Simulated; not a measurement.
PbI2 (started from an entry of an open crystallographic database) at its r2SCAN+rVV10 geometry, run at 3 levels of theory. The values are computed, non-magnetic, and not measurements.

The LDA input:
```yaml
crystal:
  lattice:
    - [2.2819410305, 1.3174792682, 7.0785704419]
    - [-2.2819410305, 1.3174792682, 7.0785704419]
    - [0.0, -2.6349585365, 7.0785704419]
  atoms:
    - { symbol: Pb, position: [0.0, 0.0, 0.0] }
    - { symbol: I, position: [0.244926681, 0.244926681, 0.244926681] }
    - { symbol: I, position: [0.755073319, 0.755073319, 0.755073319] }
kpoints:
  mp_grid: { grid: [6, 6, 6] }
  band_path:
    path:
      - [0.0, 0.0, 0.0]
      - [0.5, 0.5, 0.5]
      - [0.810239012, 0.189760988, 0.5]
      - [0.5, -0.189760988, 0.189760988]
      - [0.5, 0.0, 0.0]
      - [0.344880494, -0.344880494, 0.0]
      - [0.655119506, 0.0, 0.344880494]
      - [0.5, 0.0, 0.5]
    npoints: 1
hamiltonian:
  xc: lda
scf:
  occupations: { method: fixed }
  n_extra_bands: 4
output:
  forces: true
  stress: true
  eigenvalues: true
```

Main results, then, where recorded, the levels near the gap in eV from the Fermi energy (columns number the bands from 0), one row a point of the path (Γ, T, H₂, H₀, L, S₀, S₂, F):
```
Crystal: 3 atoms, lattice volume = 127.687 Å³
Symmetry: 12 space group operations
Space group: R-3m (ITA 166)
```
```
Basis set: ecut = 420 eV, 2519 PW (Γ), FFT grids on a1−a3, a2−a3, a3
Bands: 28, of which v1, the nominal top of the filled ones, is band 24 counted from 1 (23 counted from 0)
k-points: 32 of 216
Free energy (F): -26315.783490 eV
Fermi energy:    4.654043 eV
--- Forces (eV/Å), atoms counted from 1 ---
  atom   1  Pb      0.00000      0.00000      0.00000
  atom   2  I       0.00000      0.00000      0.19166
  atom   3  I       0.00000      0.00000    -0.19166
--- Stress (GPa, compression-positive) ---
       -1.484733       0.000000       0.000000
        0.000000      -1.484733       0.000000
        0.000000       0.000000      -1.517156
  P = ⅓ Tr σ = -1.4955 GPa (-14.955 kbar)
```
```tsv
band_20	band_21	band_22	band_23	band_24	band_25	band_26
-0.964	-0.886	-0.886	-0.792	2.299	3.119	3.119
-1.130	-0.711	-0.711	0.000	2.059	3.157	3.157
-2.350	-1.240	-1.153	-0.408	3.197	3.809	4.252
-2.350	-1.240	-1.153	-0.408	3.197	3.809	4.252
-1.832	-1.630	-1.110	-0.526	2.948	3.961	4.182
-2.334	-1.356	-1.089	-0.362	3.338	3.688	4.268
-2.334	-1.356	-1.089	-0.362	3.338	3.688	4.268
-1.834	-1.282	-0.759	-0.678	2.606	3.548	4.014
```

With LDA the gap is 2.06 eV and direct, at T.

Problem. Another run on the same cell gave
```
Basis set: ecut = 420 eV, 2519 PW (Γ), FFT grids on a1−a3, a2−a3, a3
Bands: 56, of which v1, the nominal top of the filled ones, is band 48 counted from 1 (47 counted from 0)
k-points: 32 of 216
Free energy (F): -26978.775012 eV
Fermi energy:    5.123775 eV
--- Forces (eV/Å), atoms counted from 1 ---
  atom   1  Pb      0.00000      0.00000      0.00000
  atom   2  I       0.00000      0.00000    -0.07668
  atom   3  I       0.00000      0.00000      0.07668
--- Stress (GPa, compression-positive) ---
        1.232391       0.000000       0.000000
        0.000000       1.232391       0.000000
        0.000000       0.000000       1.361844
  P = ⅓ Tr σ = 1.2755 GPa (12.755 kbar)
```
```tsv
band_40	band_41	band_42	band_43	band_44	band_45	band_46	band_47	band_48	band_49	band_50	band_51	band_52	band_53
-1.002	-1.002	-0.793	-0.793	-0.776	-0.776	-0.670	-0.670	1.560	1.560	3.003	3.003	3.603	3.603
-1.409	-1.409	-0.969	-0.969	-0.597	-0.597	0.000	0.000	1.448	1.448	2.933	2.933	3.666	3.666
-2.632	-2.632	-1.460	-1.460	-1.291	-1.291	-0.491	-0.491	2.759	2.759	3.805	3.805	4.354	4.354
-2.632	-2.632	-1.460	-1.460	-1.291	-1.291	-0.491	-0.491	2.759	2.759	3.805	3.805	4.354	4.354
-2.090	-2.090	-1.851	-1.851	-1.219	-1.219	-0.548	-0.548	2.519	2.519	3.938	3.938	4.285	4.285
-2.621	-2.621	-1.531	-1.531	-1.265	-1.265	-0.451	-0.451	2.816	2.816	3.783	3.783	4.354	4.354
-2.621	-2.621	-1.531	-1.531	-1.265	-1.265	-0.451	-0.451	2.816	2.816	3.783	3.783	4.354	4.354
-1.778	-1.778	-1.762	-1.762	-0.948	-0.948	-0.598	-0.598	2.256	2.256	3.422	3.422	4.170	4.170
```
Which level of theory and mesh gave it?

Solution. It is PBE+SOC, on 6×6×6; the blocks that differ from the first input, but for the band path:
```yaml
hamiltonian:
  xc: pbe
scf:
  occupations: { method: fixed }
  n_extra_bands: 8
magnetization:
  noncollinear: true
  spin_orbit: true
```
PBE+SOC gives a direct gap of 1.45 eV at T. With the atoms held, the mean pressure is +1.28 GPa (compression positive).

r2SCAN. Against the first input these blocks differ (the band path and keys that only write files left aside):
```yaml
hamiltonian:
  xc: r2scan
```

```
Basis set: ecut = 500 eV, 3223 PW (Γ), FFT grids on a1−a2, a2, −a2+a3
Bands: 28, of which v1, the nominal top of the filled ones, is band 24 counted from 1 (23 counted from 0)
k-points: 32 of 216
Free energy (F): -26979.186008 eV
Fermi energy:    4.721099 eV
--- Forces (eV/Å), atoms counted from 1 ---
  atom   1  Pb      0.00000      0.00000      0.00000
  atom   2  I       0.00000      0.00000      0.00264
  atom   3  I       0.00000      0.00000    -0.00264
--- Stress (GPa, compression-positive) ---
        0.742380       0.000000       0.000000
        0.000000       0.742380       0.000000
        0.000000       0.000000       0.738802
  P = ⅓ Tr σ = 0.7412 GPa (7.412 kbar)
```
```tsv
band_20	band_21	band_22	band_23	band_24	band_25	band_26
-1.065	-0.997	-0.997	-0.857	2.804	3.520	3.520
-1.231	-0.823	-0.823	0.000	2.641	3.561	3.561
-2.420	-1.330	-1.242	-0.419	3.666	4.294	4.697
-2.420	-1.330	-1.242	-0.419	3.666	4.294	4.697
-1.921	-1.708	-1.216	-0.538	3.427	4.378	4.645
-2.400	-1.436	-1.189	-0.371	3.801	4.179	4.713
-2.400	-1.436	-1.189	-0.371	3.801	4.179	4.713
-1.909	-1.273	-0.869	-0.776	3.140	3.965	4.454
```

r2SCAN gives a direct gap of 2.64 eV at T. At this geometry r2SCAN finds +0.74 GPa, compression counted positive: its own equilibrium volume is larger.

Totals of different functionals, or with and without spin-orbit coupling, can't be compared.

Only the levels marked +SOC include spin-orbit coupling.

Time and hardware: 6 timed runs behind this (inputs of 3 atoms) took 2.1 to 31 s of wall time each (median 7.9 s), on 2 threads (processor not recorded). For example: LDA single point, 2.1 s; PBE band structure, 3.5 s; r2SCAN single point, 5.5 s; r2SCAN+rVV10 relaxation, 31 s. Launch command: `dft run input.yaml --threads 2 --pin off --max-ram 2211MiB --backend cpu --events-out ev --progress --plain --runs-dir out`. Each time covers all that its run computed. The program was a development build.
